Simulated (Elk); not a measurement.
# Ag in Elk: single point with PBE

Aim: the single point of Ag with PBE.

All numbers are computed with Elk 11.2.3 (patched build); they aren't measurements. Logs are shortened: lines on timing, memory, paths and dates and some standing lists are left out, and cuts for length are marked.

**1. The cell of the first run**

The cell holds a slab with vacuum, 6 atoms: a = 2.946 Å, b = 2.946 Å, c = 27.005 Å, α = 90.00°, β = 90.00°, γ = 120.00°.

**2. Single point, PBE (the (0 0 1) slab of Ag, cut from the database cell, not relaxed)**

elk.in

```
tasks
  0
  33
  43
  53

xctype
  20

rgkmax
  8.0

gmaxvr
  14.0

lmaxapw
  9

lmaxo
  8

nrmtscf
  1.5

nempty
  8

epspot
  1e-06

epsengy
  1e-05

maxscl
  120

stype
  3

swidth
  0.001837466

tforce
  .true.

plot3d
  0 0 0
  1 0 0
  0 1 0
  0 0 1
  11 11 97

tshift
  .false.

sppath
  './'

avec
  5.56731141446 0.00000000000 0.00000000000
  -2.78365570736 4.82143311577 0.00000000000
  0.00000000000 0.00000000000 51.03244925082

atoms
  1
  'Ag.in'
  6
  0.0000000000 0.0000000000 0.2777241959   0.000 0.000 0.000
  0.6666666667 0.3333333333 0.3666062915   0.000 0.000 0.000
  0.3333333334 0.6666666667 0.4554883870   0.000 0.000 0.000
  0.6666666667 0.3333333333 0.5445116130   0.000 0.000 0.000
  0.3333333334 0.6666666667 0.6333937085   0.000 0.000 0.000
  0.0000000000 0.0000000000 0.7222758041   0.000 0.000 0.000

ngridk
  7 7 1
```

Ag.in

```
 'Ag'                                       : spsymb
 'silver'                                   : spname
  -47.0000                                  : spzn
   196631.6998                              : spmass
  0.291730E-06    2.6000    45.2731    600    : rminsp, rmt, rmaxsp, nrmt
  15                                        : nstsp
   1   0   1   2.00000  T                   : nsp, lsp, ksp, occsp, spcore
   2   0   1   2.00000  T
   2   1   1   2.00000  T
   2   1   2   4.00000  T
   3   0   1   2.00000  T
   3   1   1   2.00000  T
   3   1   2   4.00000  T
   3   2   2   4.00000  T
   3   2   3   6.00000  T
   4   0   1   2.00000  F
   4   1   1   2.00000  F
   4   1   2   4.00000  F
   4   2   2   4.00000  F
   4   2   3   6.00000  F
   5   0   1   1.00000  F
   1                                        : apword
    0.1500   0  F                           : apwe0, apwdm, apwve
   0                                        : nlx
   6                                        : nlorb
   0   2                                    : lorbl, lorbord
    0.1500   0  F                           : lorbe0, lorbdm, lorbve
    0.1500   1  F
   1   2                                    : lorbl, lorbord
    0.1500   0  F                           : lorbe0, lorbdm, lorbve
    0.1500   1  F
   2   2                                    : lorbl, lorbord
    0.1500   0  F                           : lorbe0, lorbdm, lorbve
    0.1500   1  F
   0   2                                    : lorbl, lorbord
    0.1500   0  F                           : lorbe0, lorbdm, lorbve
   -3.4920   0  T
   1   2                                    : lorbl, lorbord
    0.1500   0  F                           : lorbe0, lorbdm, lorbve
   -2.0961   0  T
   2   2                                    : lorbl, lorbord
    0.1500   0  F                           : lorbe0, lorbdm, lorbve
   -0.2735   0  T
```

Potentials or basis: APW+lo.

Run with:

```
> OMP_NUM_THREADS=8 elk
```

INFO.OUT:

```text
┌─────────────────────────┐
│ Elk code version 11.2.3 │
└─────────────────────────┘

All units are atomic (Hartree, Bohr, etc.)

┌─────────────────────────────────────────────────┐
│ Ground-state run starting from atomic densities │
└─────────────────────────────────────────────────┘

Lattice vectors :
   5.567311414       0.000000000       0.000000000
  -2.783655707       4.821433116       0.000000000
   0.000000000       0.000000000       51.03244925

Reciprocal lattice vectors :
   1.128585207      0.6515889733      -0.000000000
   0.000000000       1.303177947       0.000000000
   0.000000000      -0.000000000      0.1231213747

Unit cell volume      :    1369.834417
Brillouin zone volume :   0.1810804360

Muffin-tin inner radius fraction :   0.1000000000E-01

Nuclei treated as point charges

Species : 1 (Ag)
 parameters loaded from : Ag.in
 name : silver
 nuclear charge    :   -47.00000000
 electronic charge :    47.00000000
 atomic mass :    196631.6998
 muffin-tin radius :    2.600000000
 number of radial points in muffin-tin :    897
 inner part over the whole radius :   0.9903506966E-02
 number on inner part of muffin-tin    :    645
 approximate nuclear radius :   0.8648227117E-04
 number of mesh points to nuclear radius :    334
 atomic positions (lattice), magnetic fields (Cartesian) :
  1 :   0.00000000  0.00000000  0.27772420    0.00000000  0.00000000  0.00000000
  2 :  -0.33333333  0.33333333  0.36660629    0.00000000  0.00000000  0.00000000
  3 :   0.33333333 -0.33333333  0.45548839    0.00000000  0.00000000  0.00000000
  4 :  -0.33333333  0.33333333 -0.45548839    0.00000000  0.00000000  0.00000000
  5 :   0.33333333 -0.33333333 -0.36660629    0.00000000  0.00000000  0.00000000
  6 :   0.00000000  0.00000000 -0.27772420    0.00000000  0.00000000  0.00000000

Total number of atoms per unit cell :    6
Total muffin-tin volume :    441.7330598
 ratio of muffin-tin to unit cell volume :   0.3224718655

Spin treatment :
 spin-unpolarised

Number of Bravais lattice symmetries :   24
Number of crystal symmetries         :   12
Crystal has inversion symmetry
Real symmetric eigensolver will be used

k-point grid :      7     7     1
k-point offset :    0.000000000       0.000000000       0.000000000
k-point set is reduced with full crystal symmetry group
Total number of k-points :        8

Muffin-tin radius times maximum |G+k| :    8.000000000
 using average radius
Maximum |G+k| for APW functions       :    3.076923077
Maximum (1/2)|G+k|²                   :    4.733727811
Maximum |G| for potential and density :    14.00000000
Constant for pseudocharge density :    9
 order of it for each species :   16
 order of it for pair densities of each species (exact exchange by exxq0 0: 18) :   13
Radial integration step length :    1

G-vector grid sizes :     25    25   240
Number of G-vectors :    63659

Maximum angular momentum used for
 APW functions            :    9
 outer part of muffin-tin :    8
 inner part of muffin-tin :    2

Total nuclear charge    :   -282.0000000
Total core charge       :    168.0000000
Total valence charge    :    114.0000000
Total excess charge     :    0.000000000
Total electronic charge :    282.0000000

Effective Wigner radius, rₛ :    1.050614649

Number of empty states         :     48
Total number of valence states :    106
Total number of core states    :    168

Third-order local-orbitals added for an l without core states : T
Total number of local-orbitals :    108

Exchange-correlation functional :     20     0     0
 Perdew-Burke-Ernzerhof, Phys. Rev. Lett. 77, 3865 (1996)
 gradient requirement :    1
 generalised gradient approximation (GGA)
[... 18 lines left out ...]

Energies :
 Fermi                       :    -0.33403089190368E-01
 sum of occupied eigenvalues :     -19169.856466676
 electron kinetic            :      33358.894540755
 core electron kinetic       :      32203.211665016
 Coulomb                     :     -64368.459368481
 Coulomb potential           :     -51370.210022190
 nuclear-nuclear             :      13916.023002281
 electron-nuclear            :     -105261.67518932
 Madelung                    :     -38683.354357386
 xc potential                :     -1158.5409852412
 exchange                    :     -880.22101279784
 correlation                 :     -15.082772395687
 electron entropic           :    -0.56706980695070E-03
 total energy                :     -31904.869179989

Density of states at Fermi energy :    47.73062796
 (states/Hartree/unit cell)

Estimated indirect band gap :   0.6052592230E-02
 from k-point 1 to k-point 6
Estimated direct band gap   :   0.3457583616E-01
 at k-point 4

Charges :
 core                        :    168.0000000
 valence                     :    114.0000000
 interstitial                :    7.205987778
 muffin-tins (core leakage)
  species : 1 (Ag)
   atom 1                    :    45.75888536     ( -0.1153510492E-05)
   atom 2                    :    45.81584341     ( -0.1153503032E-05)
   atom 3                    :    45.82227734     ( -0.1153501746E-05)
   atom 4                    :    45.82227734     ( -0.1153501746E-05)
   atom 5                    :    45.81584341     ( -0.1153503032E-05)
   atom 6                    :    45.75888536     ( -0.1153510492E-05)
 total in muffin-tins        :    274.7940122
 total calculated charge     :    281.9982916
 total charge                :    282.0000000
 error                       :   0.1708444253E-02

┌─────────────────┐
│ Loop number : 2 │
└─────────────────┘

Energies :
 Fermi                       :    -0.32606941201684E-01
 sum of occupied eigenvalues :     -19169.928888280
 electron kinetic            :      33359.621770815
 core electron kinetic       :      32203.214799432
 Coulomb                     :     -64369.082272260
 Coulomb potential           :     -51371.623400554
 nuclear-nuclear             :      13916.023002281
 electron-nuclear            :     -105261.51094307
 Madelung                    :     -38683.270571983
 xc potential                :     -1157.9272585409
 exchange                    :     -880.26495124267
 correlation                 :     -15.082877071467
 electron entropic           :    -0.56582770711744E-03
 total energy                :     -31904.808895587

Density of states at Fermi energy :    47.50220685
 (states/Hartree/unit cell)

Estimated indirect band gap :   0.6159215942E-02
 from k-point 1 to k-point 6
Estimated direct band gap   :   0.3459957615E-01
 at k-point 4

Charges :
 core                        :    168.0000000
 valence                     :    114.0000000
 interstitial                :    7.189653004
 muffin-tins (core leakage)
  species : 1 (Ag)
   atom 1                    :    45.76485940     ( -0.1153512102E-05)
   atom 2                    :    45.81764584     ( -0.1153504716E-05)
   atom 3                    :    45.82266826     ( -0.1153504488E-05)
   atom 4                    :    45.82266826     ( -0.1153504488E-05)
   atom 5                    :    45.81764584     ( -0.1153504716E-05)
   atom 6                    :    45.76485940     ( -0.1153512102E-05)
 total in muffin-tins        :    274.8103470
 total calculated charge     :    281.9982931
 total charge                :    282.0000000
 error                       :   0.1706947542E-02

RMS change in Kohn-Sham potential (target) :   0.1067436243     (  0.1000000000E-05)
Absolute change in total energy (target)   :   0.6028440154E-01 (  0.1000000000E-04)

[... 17 loops left out; their totals and residuals stand in TOTENERGY.OUT and RMSDVS.OUT ...]

┌──────────────────┐
│ Loop number : 20 │
└──────────────────┘

Energies :
 Fermi                       :     0.48359416127648E-01
 sum of occupied eigenvalues :     -19155.860695169
 electron kinetic            :      33379.354000671
 core electron kinetic       :      32201.649179855
 Coulomb                     :     -64386.314385401
 Coulomb potential           :     -51365.238661560
 nuclear-nuclear             :      13916.023002281
 electron-nuclear            :     -105302.38039478
 Madelung                    :     -38703.695054621
 xc potential                :     -1169.9760342803
 exchange                    :     -881.75655069519
 correlation                 :     -15.088239580831
 electron entropic           :    -0.62774610776329E-03
 total energy                :     -31903.805802752

Density of states at Fermi energy :    54.35650763
 (states/Hartree/unit cell)

Estimated indirect band gap :   0.1305978610E-01
 from k-point 4 to k-point 3
Estimated direct band gap   :   0.2469075293E-01
 at k-point 1

Charges :
 core                        :    168.0000000
 valence                     :    114.0000000
 interstitial                :    6.502192064
 muffin-tins (core leakage)
  species : 1 (Ag)
   atom 1                    :    45.88049140     ( -0.1153544147E-05)
   atom 2                    :    45.93481428     ( -0.1153544080E-05)
   atom 3                    :    45.93359829     ( -0.1153543263E-05)
   atom 4                    :    45.93359829     ( -0.1153543263E-05)
   atom 5                    :    45.93481428     ( -0.1153544080E-05)
   atom 6                    :    45.88049140     ( -0.1153544147E-05)
 total in muffin-tins        :    275.4978079
 total calculated charge     :    281.9983513
 total charge                :    282.0000000
 error                       :   0.1648733035E-02

RMS change in Kohn-Sham potential (target) :   0.2641623728E-07 (  0.1000000000E-05)
Absolute change in total energy (target)   :   0.1506057743E-05 (  0.1000000000E-04)

Convergence targets achieved

┌──────────────────┐
│ Loop number : 21 │
└──────────────────┘

Energies :
 Fermi                       :     0.48359386264086E-01
 sum of occupied eigenvalues :     -19155.860701673
 electron kinetic            :      33379.353994801
 core electron kinetic       :      32201.649175951
 Coulomb                     :     -64386.314385319
 Coulomb potential           :     -51365.238656144
 nuclear-nuclear             :      13916.023002281
 electron-nuclear            :     -105302.38039995
 Madelung                    :     -38703.695057247
 xc potential                :     -1169.9760403297
 exchange                    :     -881.75655069288
 correlation                 :     -15.088239574547
 electron entropic           :    -0.62774609072613E-03
 total energy                :     -31903.805808531

Density of states at Fermi energy :    54.35650617
 (states/Hartree/unit cell)

Estimated indirect band gap :   0.1305978484E-01
 from k-point 4 to k-point 3
Estimated direct band gap   :   0.2469075344E-01
 at k-point 1

Charges :
 core                        :    168.0000000
 valence                     :    114.0000000
 interstitial                :    6.502191955
 muffin-tins (core leakage)
  species : 1 (Ag)
   atom 1                    :    45.88049141     ( -0.1153544336E-05)
   atom 2                    :    45.93481430     ( -0.1153542282E-05)
   atom 3                    :    45.93359831     ( -0.1153544193E-05)
   atom 4                    :    45.93359831     ( -0.1153544193E-05)
   atom 5                    :    45.93481430     ( -0.1153542282E-05)
   atom 6                    :    45.88049141     ( -0.1153544336E-05)
 total in muffin-tins        :    275.4978080
 total calculated charge     :    281.9983513
 total charge                :    282.0000000
 error                       :   0.1648733071E-02

┌──────────────────────────────┐
│ Self-consistent loop stopped │
└──────────────────────────────┘

Wrote STATE.OUT

Warning : forces can be off the total's slope at a low rgkmax or by a GGA

Forces :
 species :    1 (Ag)
  atom :    1
   Hellmann-Feynman          :     0.00000000    0.00000000    0.54842569
   IBS                       :    -0.00000000   -0.00000000   -0.54638169
   total force               :     0.00000000   -0.00000000    0.00204400
   total magnitude           :     0.00204400
  atom :    2
   Hellmann-Feynman          :    -0.00000000   -0.00000000   -0.08108302
   IBS                       :     0.00000000    0.00000000    0.07886397
   total force               :     0.00000000   -0.00000000   -0.00221905
   total magnitude           :     0.00221905
  atom :    3
   Hellmann-Feynman          :     0.00000000    0.00000000    0.13944613
   IBS                       :    -0.00000000   -0.00000000   -0.13775277
   total force               :    -0.00000000    0.00000000    0.00169336
   total magnitude           :     0.00169336
  atom :    4
   Hellmann-Feynman          :    -0.00000000   -0.00000000   -0.13944613
   IBS                       :     0.00000000    0.00000000    0.13775277
   total force               :     0.00000000   -0.00000000   -0.00169336
   total magnitude           :     0.00169336
  atom :    5
   Hellmann-Feynman          :     0.00000000    0.00000000    0.08108302
   IBS                       :    -0.00000000   -0.00000000   -0.07886397
   total force               :    -0.00000000   -0.00000000    0.00221905
   total magnitude           :     0.00221905
  atom :    6
   Hellmann-Feynman          :     0.00000000   -0.00000000   -0.54842569
   IBS                       :    -0.00000000    0.00000000    0.54638169
   total force               :     0.00000000   -0.00000000   -0.00204400
   total magnitude           :     0.00204400
```

Wall time 37 s (8 threads of Arm Neoverse V2, shared host); peak memory 0.62 GiB.

What came out:

| Item | Value |
| --- | --- |
| Free energy | -868146.7826 eV |
| Largest force | 0.114 eV/Å |
| Band gap on the k mesh | none (metal or under the smearing width) |
| Work function | 4.33 eV |
| Density of states at the Fermi level | 2.00 states/eV per cell |

Forces on the atoms (eV/Å):
```
Ag   0.000  0.000  0.105
Ag   0.000  0.000 -0.114
Ag   0.000  0.000  0.087
Ag   0.000  0.000 -0.087
Ag   0.000  0.000  0.114
Ag   0.000  0.000 -0.105
```

Levels at points of the mesh, in eV from the Fermi level:
| k point | band 55 | band 56 | band 57 | band 58 | band 59 | band 60 |
| --- | --- | --- | --- | --- | --- | --- |
| (0.00, 0.00, 0.00) | -3.17 | -3.17 | -3.14 | -3.14 | -2.35 | -0.59 |

Caveat: levels beside a vacuum are less certain in this program; with lmaxo under 10 this program's forces and energies of distorted or low-symmetry cells aren't converged; forces at this basis size can be off by some per cent.
